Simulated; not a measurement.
Input and command of a calculation (plane waves; scalar-relativistic PAW potentials unless the input names others):

```yaml
crystal:
  lattice:
    - [2.4517341541, 1.4155093738, 2.0900003775]
    - [-2.4517341541, 1.4155093738, 2.0900003775]
    - [0.0, -2.8310187478, 2.0900003775]
  atoms:
    - { symbol: Li, position: [0.5, 0.5, 0.5] }
    - { symbol: Pb, position: [0.0, 0.0, 0.0] }
basis:
  ecutwfc: 420
kpoints:
  mp_grid: { grid: [0, 12, 12] }
hamiltonian:
  xc: pbesol
scf:
  occupations: { method: gaussian, width: 0.1 }
  max_iter: 60
output:
  forces: true
  eigenvalues: true
  stress: true
```

```bash
dft run input.yaml --threads 1 --pin off --max-ram 1331MiB --backend cpu --events-out ev --progress --plain --runs-dir out
```

Q: Will this input run?

A: The program refuses it, because of a mesh with a zero (kpoints.mp_grid.grid: [12, 12, 12] → [0, 12, 12]). With the sound run's settings it is accepted.

Abridged log:
```
Error: invalid value for `kpoints.mp_grid.grid`: each dimension must be in 1..=255
```